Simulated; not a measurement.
VO2:

```
V O
1.0
     2.51207   -1.53360    0.00000
     2.51207    1.53360    0.00000
    -1.55291    0.00000    4.80323
V O
1 2
Direct
  0.00000 0.00000 0.00000
  0.26167 0.26167 0.79892
  0.73833 0.73833 0.20108
```

The cell comes from a database or a generator and needn't be the stable form of this composition.

Base run:

```yaml
Program: an electronic-structure code
Functional: PBEsol
Potentials_or_basis: all-electron LAPW, non-relativistic
Cutoff: 411 eV (chosen from the basis error)
Basis_error_allowed: 0.002 eV/atom
k_mesh: 10 × 10 × 6
Occupations: fermi-dirac, width 0.05 eV
Spin: collinear spin, ferromagnetic start
Starting_moments: "[2.0, 0.0, 0.0] μB"
```

Its results: pressure -12.4 GPa; net moment 1.00 μB per cell; site moments V +0.93; O -0.04 μB; largest force 0.766 eV/Å.

Task: The run is repeated on the same cell with these changes: potentials or basis from all-electron LAPW, non-relativistic to all-electron LAPW, inner shells corrected to Dirac's equation. What comes out?

Result: Pressure -13.1 GPa; net moment 1.00 μB per cell; site moments V +0.93; O -0.04 μB; largest force 0.802 eV/Å.

Run times: of two timed runs behind this (PBEsol band structure; inputs of 3 atoms), the shorter took 33 s of wall time and the longer 36 s, on 4 threads of Intel Xeon Platinum 8375C (Ice Lake). The hosts were shared, so the times are rough. The program was a development build.
